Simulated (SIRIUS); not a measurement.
ThP in SIRIUS: convergence with k mesh

Input of the first run (k mesh 2 × 2 × 2); the others differ in this setting and in those tied to it:

Contents of sirius.json:

```json
{
  "control": {
    "processing_unit": "cpu",
    "verbosity": 2,
    "num_bands_to_print": 22,
    "print_forces": true,
    "print_stress": true
  },
  "parameters": {
    "electronic_structure_method": "pseudopotential",
    "xc_functionals": ["XC_GGA_X_PBE", "XC_GGA_C_PBE"],
    "gk_cutoff": 8.4,
    "pw_cutoff": 16.8,
    "ngridk": [2, 2, 2],
    "shiftk": [0, 0, 0],
    "smearing": "gaussian",
    "smearing_width": 0.0018374661,
    "num_bands": 22,
    "num_mag_dims": 0,
    "num_dft_iter": 100,
    "energy_tol": 1e-08,
    "density_tol": 1e-06
  },
  "iterative_solver": {
    "type": "davidson",
    "min_tolerance": 1e-09,
    "tolerance_scale": [0.1, 0.25]
  },
  "mixer": {
    "type": "anderson",
    "beta": 0.7,
    "max_history": 8
  },
  "settings": {
    "tol_ne": 1e-10,
    "pseudo_grid_cutoff": 6.5
  },
  "unit_cell": {
    "lattice_vectors": [
      [0.0, 0.707106781187, 0.707106781187],
      [0.707106781187, 0.0, 0.707106781187],
      [0.707106781187, 0.707106781187, 0.0]
    ],
    "lattice_vectors_scale": 7.7822510282,
    "atom_coordinate_units": "lattice",
    "atom_types": ["Th", "P"],
    "atom_files": {
      "P": "P.json",
      "Th": "Th.json"
    },
    "atoms": {
      "Th": [
        [0.5, 0.5, 0.5]
      ],
      "P": [
        [0.0, 0.0, 0.0]
      ]
    }
  }
}
```

Potentials or basis: PseudoDojo 0.5 PBE standard (scalar relativistic) with in-house norm-conserving actinide files, PBE (scalar relativistic).

Launch:

```console
$ upf_to_json P.upf
$ upf_to_json Th.upf
$ OMP_NUM_THREADS=1 sirius.scf --input=sirius.json --output=out.json --task=0
```

Hardware: 1 thread of Arm Neoverse V1, on a shared host.

**Question.** The values tried are 2 × 2 × 2, 3 × 3 × 3, 4 × 4 × 4, 6 × 6 × 6, 7 × 7 × 7, 8 × 8 × 8, 10 × 10 × 10, 12 × 12 × 12, loosest first. From which on does the pressure stay within 0.1 GPa of the tightest run that finished?

**Answer.** From 6 × 6 × 6 on.

```csv
k mesh,"energy less the tightest run, at zero smearing (meV/atom)",pressure (GPa),SCF cycles,CPU time (s),peak memory (GiB)
2 × 2 × 2,97.35,2.86,12,10,0.24
3 × 3 × 3,95.74,2.93,11,12,0.24
4 × 4 × 4,-7.49,1.88,12,21,0.27
6 × 6 × 6,-5.08,2.08,17,51,0.33
7 × 7 × 7,7.21,2.11,11,46,0.36
8 × 8 × 8,4.73,2.12,12,70,0.43
10 × 10 × 10,3.59,2.06,12,110,0.57
12 × 12 × 12,0.00,2.03,12,170,0.76
```

Not settled before the last step: the energy (to 1 meV/atom). Meshes of other sizes hit other points, so gaps and Fermi surfaces needn't settle smoothly. The tightest run that finished is the yardstick and may itself not be fully converged.

Caveat, for the tightest run too: spin-orbit coupling is left out, which moves the levels of the heavy elements.
